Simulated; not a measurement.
# NdSb (P1): convergence with wavefunction cutoff

Aim: find how far wavefunction cutoff must go before the results for NdSb settle, at PBE. This setting moves, with any that are tied to it; all else stays.

Program: an electronic-structure code. These are calculated values, not measurements. Logs are shortened: lines on timing, memory, paths and dates and some standing lists are left out, and cuts for length are marked.

### Step 1. The cell of the first run

The typed cell holds 2 atoms: a = 4.482 Å, b = 4.482 Å, c = 4.482 Å, α = 60.00°, β = 60.00°, γ = 60.00°.

The cell isn't the ideal one: atoms moved at random, drawn with an rms of 0.05 Å.

### Step 2. With wavefunction cutoff 200 eV

Contents of input.yaml:

```yaml
crystal:
  lattice:
    - [0.0, 3.169, 3.169]
    - [3.169, 0.0, 3.169]
    - [3.169, 3.169, 0.0]
  atoms:
    - { symbol: Nd, position: [-0.010435, -0.001356, 0.011087], spin: 3.0 }
    - { symbol: Sb, position: [0.50657, 0.508025, 0.496298] }
hamiltonian:
  xc: pbe
  pseudopotentials: { kind: paw }
magnetization:
  spin_polarized: true
kpoints:
  mp_grid: { grid: [5, 5, 5] }
scf:
  occupations: { method: cold, width: 0.05 }
output:
  forces: true
  stress: true
  eigenvalues: true
basis:
  ecutwfc: "200 eV"
```

Potentials or basis: built-in PAW.

Command:

```sh
$ dft run input.yaml --threads 2 --pin off --max-ram 5632MiB --backend cpu --events-out ev --progress --plain --runs-dir out
```

Run time: 1.7 min. Hardware: 2 threads of Arm Neoverse V2, shared host; peak memory 0.51 GiB.

What came out:

```yaml
Free_energy: -13802.1340 eV
Pressure: 4.4 GPa
Band_gap_on_the_k_mesh: none (metal or under the smearing width)
Net_moment: 3.10 μB per cell
Absolute_moment: 3.39 μB per cell
Site_moments: Nd +3.21; Sb -0.10 μB
```

### Step 3. With wavefunction cutoff 250 eV

Changes to input.yaml since step 2:

```diff
@@ -22,2 +22,2 @@
 basis:
-  ecutwfc: "200 eV"
+  ecutwfc: "250 eV"
```

Potentials or basis: built-in PAW.

Command:

```sh
$ dft run input.yaml --threads 2 --pin off --max-ram 5632MiB --backend cpu --events-out ev --progress --plain --runs-dir out
```

It took 17 s on 2 threads of Arm Neoverse V2, shared host; peak memory 0.44 GiB.

Results:

```yaml
Free_energy: -13815.7231 eV
Pressure: 1.9 GPa
Band_gap_on_the_k_mesh: none (metal or under the smearing width)
Net_moment: 3.05 μB per cell
Absolute_moment: 3.33 μB per cell
Site_moments: Nd +3.14; Sb -0.10 μB
```

### Step 4. With wavefunction cutoff 300 eV

Changes to input.yaml since step 3:

```diff
@@ -22,2 +22,2 @@
 basis:
-  ecutwfc: "250 eV"
+  ecutwfc: "300 eV"
```

Command:

```sh
$ dft run input.yaml --threads 2 --pin off --max-ram 5632MiB --backend cpu --events-out ev --progress --plain --runs-dir out
```

Run time: 34 s. Hardware: 2 threads of Arm Neoverse V2, shared host; peak memory 0.45 GiB.

Results:

```yaml
Free_energy: -13817.4637 eV
Pressure: 2.2 GPa
Band_gap_on_the_k_mesh: none (metal or under the smearing width)
Net_moment: 3.05 μB per cell
Absolute_moment: 3.31 μB per cell
Site_moments: Nd +3.12; Sb -0.10 μB
```

### Step 5. With wavefunction cutoff 350 eV

Changes to input.yaml since step 4:

```diff
@@ -22,2 +22,2 @@
 basis:
-  ecutwfc: "300 eV"
+  ecutwfc: "350 eV"
```

Command:

```sh
$ dft run input.yaml --threads 2 --pin off --max-ram 5632MiB --backend cpu --events-out ev --progress --plain --runs-dir out
```

Wall time 94 s (2 threads of Arm Neoverse V2, shared host); peak memory 0.68 GiB.

What came out:

* Free energy: -13817.6271 eV
* Pressure: 2.2 GPa
* Band gap on the k mesh: none (metal or under the smearing width)
* Net moment: 3.05 μB per cell
* Absolute moment: 3.31 μB per cell
* Site moments: Nd +3.12; Sb -0.10 μB

### Step 6. With wavefunction cutoff 400 eV

Changes to input.yaml since step 5:

```diff
@@ -22,2 +22,2 @@
 basis:
-  ecutwfc: "350 eV"
+  ecutwfc: "400 eV"
```

Potentials or basis: built-in PAW.

Command:

```sh
$ dft run input.yaml --threads 2 --pin off --max-ram 5632MiB --backend cpu --events-out ev --progress --plain --runs-dir out
```

Wall time 1.8 min (2 threads of Arm Neoverse V2, shared host); peak memory 0.72 GiB.

The run converged. Its results:

| Quantity | Value |
| --- | --- |
| Free energy | -13817.6362 eV |
| Pressure | 2.2 GPa |
| Band gap on the k mesh | none (metal or under the smearing width) |
| Net moment | 3.05 μB per cell |
| Absolute moment | 3.31 μB per cell |
| Site moments | Nd +3.12; Sb -0.10 μB |

### Step 7. With wavefunction cutoff 450 eV

Changes to input.yaml since step 6:

```diff
@@ -22,2 +22,2 @@
 basis:
-  ecutwfc: "400 eV"
+  ecutwfc: "450 eV"
```

Command:

```sh
$ dft run input.yaml --threads 2 --pin off --max-ram 5632MiB --backend cpu --events-out ev --progress --plain --runs-dir out
```

Wall time 2.5 min (2 threads of Arm Neoverse V2, shared host); peak memory 0.78 GiB.

The run converged. Its results:

```
Free energy            : -13817.6387 eV
Pressure               : 2.2 GPa
Band gap on the k mesh : none (metal or under the smearing width)
Net moment             : 3.05 μB per cell
Absolute moment        : 3.31 μB per cell
Site moments           : Nd +3.12; Sb -0.10 μB
```

### Step 8. With wavefunction cutoff 500 eV

Changes to input.yaml since step 7:

```diff
@@ -22,2 +22,2 @@
 basis:
-  ecutwfc: "450 eV"
+  ecutwfc: "500 eV"
```

Command:

```sh
$ dft run input.yaml --threads 2 --pin off --max-ram 5632MiB --backend cpu --events-out ev --progress --plain --runs-dir out
```

Wall time 2.6 min (2 threads of Arm Neoverse V2, shared host); peak memory 0.85 GiB.

Results (log left out):

```yaml
Free_energy: -13817.6402 eV
Pressure: 2.2 GPa
Band_gap_on_the_k_mesh: none (metal or under the smearing width)
Net_moment: 3.05 μB per cell
Absolute_moment: 3.31 μB per cell
Site_moments: Nd +3.12; Sb -0.10 μB
```

### Step 9. With wavefunction cutoff 600 eV

Changes to input.yaml since step 8:

```diff
@@ -22,2 +22,2 @@
 basis:
-  ecutwfc: "500 eV"
+  ecutwfc: "600 eV"
```

Potentials or basis: built-in PAW.

Command:

```sh
$ dft run input.yaml --threads 2 --pin off --max-ram 5632MiB --backend cpu --events-out ev --progress --plain --runs-dir out
```

Run time: 2.2 min. Hardware: 2 threads of Arm Neoverse V2, shared host; peak memory 0.89 GiB.

Results (log left out):

* Free energy: -13817.6406 eV
* Pressure: 2.2 GPa
* Band gap on the k mesh: none (metal or under the smearing width)
* Net moment: 3.05 μB per cell
* Absolute moment: 3.31 μB per cell
* Site moments: Nd +3.12; Sb -0.10 μB

### Step 10. With wavefunction cutoff 800 eV

Changes to input.yaml since step 9:

```diff
@@ -22,2 +22,2 @@
 basis:
-  ecutwfc: "600 eV"
+  ecutwfc: "800 eV"
```

Potentials or basis: built-in PAW.

Command:

```sh
$ dft run input.yaml --threads 2 --pin off --max-ram 5632MiB --backend cpu --events-out ev --progress --plain --runs-dir out
```

Output:

```text
Warning: where an SCF of this run starts from atoms to list the orders of its open shells, Nd (site 0, from 0) starts with 3.13 μB on its 4f shell, in the place of the 3.00 μB that the deck gives it: an open f shell starts with all that it can hold by Hund's first rule. To start from spheres of the given moment, type scf.initial_density.shell_occupations: []
Warning: RAYON_NUM_THREADS=2 ignored (pool sized by the plan → 2); use --threads N
band count auto-derived: 23 (N_el = 29.0; filled up to band 15; 20 by the electrons, moments and atoms)
Engine: dft, aarch64-unknown-linux-gnu
Pseudopotentials: kind: paw
Pseudopotential: Nd, paw, valence charge 14, recommended cutoff 420 eV (normal), Nd.paw
Pseudopotential: Sb, paw, valence charge 15, recommended cutoff 420 eV (normal), Sb.paw
Functional definition: PBE
  parameter kappa = 0.804
  parameter beta = 0.06672455060314922
  exchange = pbe_x(kappa = kappa, mu = beta*pi^2/3)
  correlation = pbe_c(beta = beta)
Crystal: 2 atoms, lattice volume = 63.650 Å³
Basis set: ecut = 800 eV, 3287 PW (Γ), exchange–correlation on 90×90×90 points (8 copies of the dense FFT grid, shifted against one another)
Bands: 23, of which v1, the nominal top of the filled ones, is band 15 counted from 1 (14 counted from 0)
Symmetry: 1 space group operations
Space group: P1 (ITA 1), of the structure as read, at distance tolerance 4.0e-5 Å
Magnetic group: BNS 1.1 (UNI 1), of the structure as read, at distance tolerance 4.0e-5 Å
k-points: 63 of 125 (time reversal used)
Non-local potential: Nd, projectors of the file, l = 0: 3, l = 1: 2, l = 2: 2, l = 3: 3
Non-local potential: Sb, projectors of the file, l = 0: 2, l = 1: 2, l = 2: 2, l = 3: 2
PAW form: soft (Blöchl's): semilocal exchange-correlation on the pseudo side does not see the compensation charge
PAW one-centre angular grid: Nd, 590 points (default); XC on 64 Gauss nodes
PAW one-centre angular grid: Sb, 590 points (default); XC on 64 Gauss nodes
Initial density: superposition of atomic densities (chi_scale 0.1, normalization cell, long waves kept (reshape's long-wave potential 0.00 eV rms))
Starting moments: Σ|m| = 3 μB on 1 of 2 sites
Initial wavefunctions: pseudopotential atomic-orbital guess
Functional: x = pbe(κ = 0.804, μ = 0.2195149727645171), c = pbe(β = 0.06672455060314922)
SCF iter   1: F=—  HF=-13816.895892 eV  |F-HF|=—  |Δ(HF+E_count)|=         —  Δρ=5.76e-2 (↑5.76e-2 ↓4.14e-2)  dr2=2.49e0  dr2_m=1.15e0  M=3.322 μB ∫|m|=3.406 μB  β_m=0.30  ethr=3.10e-3  ⟨swp⟩=5.8  Hψ=13058  notcnv=0
Mixer restart at iter 1: flushing history
preconditioner: auto → Kerker (q_TF=auto, 2.393 Å⁻¹)  [metal: Δε(μ)=0.001 eV  Ē_g=4.103 eV  σ=0.050 eV  W_gap=0.01  n_scr=14 (ndim 8)  ℏωp=15.4 eV  f_vac=0.000  D(μ)=24.29/eV (n_scr^D=608)]
spin=Collinear: Kerker preconditioning applied to the charge; magnetization (m = ρ↑ − ρ↓) channel mixes plain (no charge-response kernel on spin).
SCF iter   2: F=—  HF=-13817.205672 eV  |F-HF|=—  |Δ(HF+E_count)|=   3.10e-1  Δρ=4.02e-2 (↑4.02e-2 ↓2.80e-2)  dr2=1.08e0  dr2_m=5.37e-1  M=3.215 μB ∫|m|=3.360 μB  β_m=0.64  ethr=3.10e-3  ⟨swp⟩=2.8  Hψ=5737  notcnv=0  defer=177
SCF iter   3: F=—  HF=-13817.630785 eV  |F-HF|=—  |Δ(HF+E_count)|=   4.25e-1  Δρ=4.07e-3 (↑4.07e-3 ↓3.86e-3)  dr2=3.91e-2  dr2_m=2.66e-3  M=3.049 μB ∫|m|=3.315 μB  β_m=0.62  ethr=3.10e-3  ⟨swp⟩=3.0  Hψ=6387  notcnv=0  defer=198
[... 71 lines left out ...]
spin=Collinear: Kerker preconditioning applied to the charge; magnetization (m = ρ↑ − ρ↓) channel mixes plain (no charge-response kernel on spin).
SCF iter   2: F=—  HF=-13817.673400 eV  |F-HF|=—  |Δ(HF+E_count)|=   1.60e-4  Δρ=2.35e-4 (↑2.35e-4 ↓8.27e-5)  dr2=1.54e-5  dr2_m=7.41e-6  M=3.125 μB ∫|m|=3.329 μB  ethr=3.45e-6  ⟨swp⟩=1.0  Hψ=15974  notcnv=0
SCF iter   3: F=—  HF=-13817.673559 eV  |F-HF|=—  |Δ(HF+E_count)|=   1.59e-4  Δρ=2.56e-5 (↑2.56e-5 ↓9.33e-6)  dr2=7.20e-7  dr2_m=7.08e-8  M=3.125 μB ∫|m|=3.329 μB  ethr=2.04e-7  ⟨swp⟩=1.1  Hψ=6450  notcnv=0
SCF iter   4: F=-13817.673560 eV  HF=-13817.673560 eV  |F-HF|=7.57e-10  |Δ(HF+E_count)|=   6.95e-7  Δρ=7.94e-7 (↑7.94e-7 ↓6.95e-7)  dr2=1.07e-9  dr2_m=9.68e-11  M=3.125 μB ∫|m|=3.329 μB  ethr=3.45e-10  ⟨swp⟩=1.1  Hψ=6315  notcnv=0
an SCF along what the orbitals of the run's state read of its open shells (or to have them read: on a GPU, or by another smearing), with the run's symmetry operations kept, reached no lower state that the run goes on to. This is no proof of a minimum
this state was not tested for a lower state beside it, because cold or Methfessel-Paxton smearing, or corrected tetrahedra, fill the levels in a way that the test cannot read (fill_not_monotonic; see scf.lower_state_search)
SCF converged after 13 iterations
Magnetization: 3.0471 μB (16.0235 up, 12.9765 down)
Absolute magnetization: 3.3097 μB (∫|ρ↑−ρ↓|, with the PAW one-centre terms)
Spin contamination: 0.0666 ħ² per cell (⟨S²⟩ above its minimum at these occupations)
Per-site moments (μB) at R_I (Å): [(3.115394771782678, 1.2727433211156949), (-0.09756567100591988, 1.2727433211156949)]
Free energy (F): -13817.640861 eV
Harris-Foulkes:  -13817.640861 eV  (|F-HF|=5.89e-8)
Internal energy: -13817.640899 eV  (E = F + TS)
E sigma→0 (E₀):  -13817.640873 eV
Entropy (-TS):   0.000038 eV (0.019 meV/atom)
Fermi energy:    10.451050 eV
--- Per-component energies (eV) ---
  E_band       = -180.985793
  E_kinetic    = 567.514753
  E_local      = -2385.686752  (includes V_loc(G=0)·N_el)
  E_nonlocal   = 411.760818
  E_hartree    = 1044.402832
  E_xc         = -363.594375
  E_vxc        = -339.625717  (∫ρ·V_xc dr)
  E_paw        = -10380.152909  (= ΣΔE_a)
  E_vpaw       = -523.755067  (= ΣTr[D̂ρ^β])
  E_aug_tail   = -0.000000  (compensation charges beyond the density's cutoff)
  E_ewald      = -2711.885265
  E_smearing   = 0.000038  (= −TS)
  E_closure    = -0.000000  (closes the sum)
  Σ components = -13817.640861   (vs F -13817.640861, Δ=0.00e0)
--- Forces (eV/Å), atoms counted from 1 ---
  atom   1  Nd    -0.05938281     0.02321770     0.33378171
  atom   2  Sb     0.05927498    -0.02316291    -0.33363437
  max |Σ_I F_I| component: 1.47e-4 eV/Å
--- Stress (GPa, compression-positive) ---
        2.027176       0.003920       0.040877
        0.004144       1.997443      -0.017491
        0.040783      -0.019047       2.472015
  P = ⅓ Tr σ = 2.1655 GPa (21.655 kbar)
--- Band table (eV; the first three rows and the last of 126) ---
  k-point 0 ↑: bands = ["-26.8053", "-17.1711", "-17.1706", "-17.1410", "-17.1406", "-17.1403", "-7.9145", "-7.9128", "-7.9120", "1.3479", "9.6946", "9.6994", "9.7062", "10.1356", "10.1416", "10.1500", "10.7555", "11.8010", "11.8057", "11.8926", "12.1144", "12.3625", "12.3750"]
  k-point 1 ↑: bands = ["-26.8016", "-17.1722", "-17.1717", "-17.1406", "-17.1400", "-17.1396", "-7.9976", "-7.9136", "-7.9124", "1.7596", "9.0269", "9.5780", "9.5940", "9.8257", "9.8814", "9.9005", "10.6793", "10.8782", "10.9220", "10.9357", "12.4921", "12.5035", "12.7712"]
  k-point 2 ↑: bands = ["-26.7957", "-17.1741", "-17.1736", "-17.1401", "-17.1388", "-17.1384", "-8.1275", "-7.9135", "-7.9123", "2.5844", "7.3403", "9.0568", "9.0625", "9.7164", "9.7220", "9.7901", "10.5782", "10.6343", "10.6383", "10.8633", "13.6173", "13.6454", "13.6620"]
  k-point 62 ↓: bands = ["-25.3964", "-17.1918", "-17.1888", "-17.1585", "-17.1574", "-17.1567", "-7.1037", "-6.9367", "-6.8801", "2.5777", "7.6162", "9.0312", "9.1786", "11.8881", "11.9947", "12.0430", "12.0895", "12.5932", "12.6340", "12.8110", "13.8432", "14.3095", "14.4391"]
```

Wall time 4.5 min (2 threads of Arm Neoverse V2, shared host); peak memory 1.2 GiB.

What came out:

- Free energy: -13817.6409 eV
- Pressure: 2.2 GPa
- Band gap on the k mesh: none (metal or under the smearing width)
- Net moment: 3.05 μB per cell
- Absolute moment: 3.31 μB per cell
- Site moments: Nd +3.12; Sb -0.10 μB

### Step 11. Result

```tsv
wavefunction cutoff	energy less the tightest run, at zero smearing (meV/atom)	pressure (GPa)	absolute moment (μB)	SCF cycles	CPU time (s)	peak memory (GiB)
200 eV	7753.74	4.42	3.39	210	200	0.51
250 eV	959.01	1.85	3.33	27	33	0.44
300 eV	88.54	2.24	3.31	49	64	0.45
350 eV	6.89	2.15	3.31	51	180	0.68
400 eV	2.35	2.16	3.31	50	200	0.72
450 eV	1.06	2.16	3.31	56	290	0.78
500 eV	0.35	2.17	3.31	45	310	0.85
600 eV	0.11	2.16	3.31	41	260	0.89
800 eV	0.00	2.17	3.31	50	530	1.2
```

Against the tightest run, the energy stays within 1 meV/atom from 500 eV on; the pressure stays within 0.1 GPa from 300 eV on; the absolute moment stays within 0.02 μB from 300 eV on. The tightest run that finished is the yardstick and may itself not be fully converged.

Caveats: the magnetic or orbital state may not be the lowest; spin-orbit coupling is left out, which moves the levels of the heavy elements; without U or exact exchange the f levels are misplaced, which can close gaps and shift moments and volumes.
